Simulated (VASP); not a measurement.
A run of VASP 6.6.1:

Contents of POSCAR:

```
LiO
1.0
    2.6716060000      0.0000000000      0.0000000000
    0.0000000000      2.6716060000      0.0000000000
    0.0000000000      0.0000000000      2.1318820000
O Li
1 1
Direct
    0.5000000000      0.5000000000      0.5000000000
    0.0000000000      0.0000000000      0.0000000000
```

The input INCAR.step1:

```
ALGO = Normal
EDIFF = 1E-5
ENCUT = 520
GGA = PE
ISIF = 2
ISMEAR = -1
LASPH = True
LCHARG = False
LREAL = False
LWAVE = True
NELM = 80
PREC = Accurate
SIGMA = 0.05
```

File INCAR.step2:

```
AEXX = 0.25
ALGO = Normal
EDIFF = 1E-7
ENCUT = 520
GGA = PE
HFSCREEN = 0.1
ISIF = 2
ISMEAR = -1
ISTART = 1
LASPH = True
LCHARG = False
LHFCALC = True
LREAL = False
LWAVE = False
NELM = 80
PREC = Accurate
PRECFOCK = Fast
SIGMA = 0.05
```

The input KPOINTS:

```
k-points
0
Gamma
  5 5 6
```

Potentials or basis: VASP PAW PBE potentials, release 64 (O, Li_sv).

Command:

```console
$ cat potpaw_PBE.64/O/POTCAR potpaw_PBE.64/Li_sv/POTCAR > POTCAR
$ cp INCAR.step1 INCAR
$ mpirun -np 1 vasp_std > vasp.out
$ cp INCAR.step2 INCAR
$ mpirun -np 1 vasp_std > vasp.out
```

Hardware: 1 thread of Intel(R) Xeon(R) Platinum 8375C CPU @ 2.90GHz (Ice Lake), with other jobs on the host.

Q: Estimate the wall time of this run.

A: Wall time 3.6 min on 1 thread of Intel(R) Xeon(R) Platinum 8375C CPU @ 2.90GHz (Ice Lake) (shared host), peak memory 0.21 GiB. Counts: scf iterations 14, k points 24.
